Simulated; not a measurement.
Sb2Ru: enthalpy under pressure, worked through

Method: DFT PBEsol, scalar-relativistic, plane waves, PAW. Run with 420 eV cutoff, 6×6×12 k-mesh, Gaussian smearing of 0.10 eV, no spin polarisation.

Reference structure (relaxed):

```
Sb Ru
1.0
     5.95745    0.00000    0.00000
     0.00000    6.66416    0.00000
     0.00000    0.00000    3.17552
Sb Ru
4 2
Direct
  0.18212 0.35733 0.00000
  0.81788 0.64267 0.00000
  0.68212 0.14267 0.50000
  0.31788 0.85733 0.50000
  0.00000 0.00000 0.00000
  0.50000 0.50000 0.50000
```

Cell and atoms were relaxed at each target pressure within the start's symmetry (Pnnm), at zero temperature; other phases can be more stable under pressure. H = E + PV with P the target; E is the free energy at the smearing used, whose derivative the pressure is, per atom and counted from zero pressure. The mesh named is that at zero pressure; some other pressures ran on another.

| P (GPa) | V (Å³/atom) | E − E0 (meV) | H − H0 (meV) |
| --- | --- | --- | --- |
| 0 | 21.012 | 0.0 | 0.0 |
| 1 | 20.853 | 0.5 | 130.7 |
| 4 | 20.414 | 7.3 | 516.9 |
| 12 | 19.453 | 54.2 | 1511.2 |
| 25 | 18.293 | 185.6 | 3040.0 |
| 50 | 16.769 | 533.8 | 5767.0 |
| 90 | 15.207 | 1201.4 | 9743.8 |

Question: Thermodynamics gives dH/dP = V along a relaxed path. Integrate V over P by the trapezoid rule and compare with the computed enthalpies.

Answer: With 1 eV/Å³ = 160.22 GPa, each step adds the mean volume times ΔP / 160.22:
```
P (GPa)  ∫V dP (meV) H − H0 (meV) difference (meV)
      1        130.6         130.7               0.0
      4        517.0         516.9               0.1
     12       1512.3        1511.2               1.1
     25       3043.7        3040.0               3.7
     50       5779.2        5767.0              12.2
     90       9770.8        9743.8              27.0
```

V(P) curves upward, so the trapezoid rule runs high; integrating a smooth curve through the same points (P as a polynomial of degree 4 in ln V) puts that excess at about 27.1 meV at 90 GPa, against the 27.0 meV found.

Question: At 90 GPa, how much of the enthalpy change is stored energy and how much is the PV term?

Answer: E rises by 1201 meV/atom and PV is 90 × 15.207 / 160.22 = 8542 meV/atom, so PV makes 88 % of ΔH. So between rival structures at high pressure a small difference in volume can outweigh the difference in energy: 1 % of this volume is worth 85.4 meV/atom at this pressure.

Question: What bulk modulus do the lowest pressures give, and how is the compression shared among the axes?

Answer: From the pressures that the runs reached, -0.97 GPa (21.173 Å³) and 1.00 GPa (20.853 Å³), B = −ΔP/Δln V = 1.97 / 0.0153 = 129 GPa, a mean over that range. The linear compressibilities −Δln(length)/ΔP are 1.83 along a, 2.41 along b, 3.50 along c (in TPa⁻¹). With fixed angles they add up to 1/B: 7.75 against 7.75. Softest: c, at 45 % of the volume change per axis.

Timing: 8 of the runs behind this (inputs of 6 atoms) took 1.9 to 5.6 min of wall time each (median 4.2 min), on one thread of Arm Neoverse V1 or Arm Neoverse V2. Of these: PBEsol cell relaxation, 1.9 min. Launch command: `dft run input.yaml --threads 1 --pin off --max-ram 2560MiB --backend cpu --events-out ev --progress --plain --runs-dir out`. The hosts were shared, and the program was a development build.
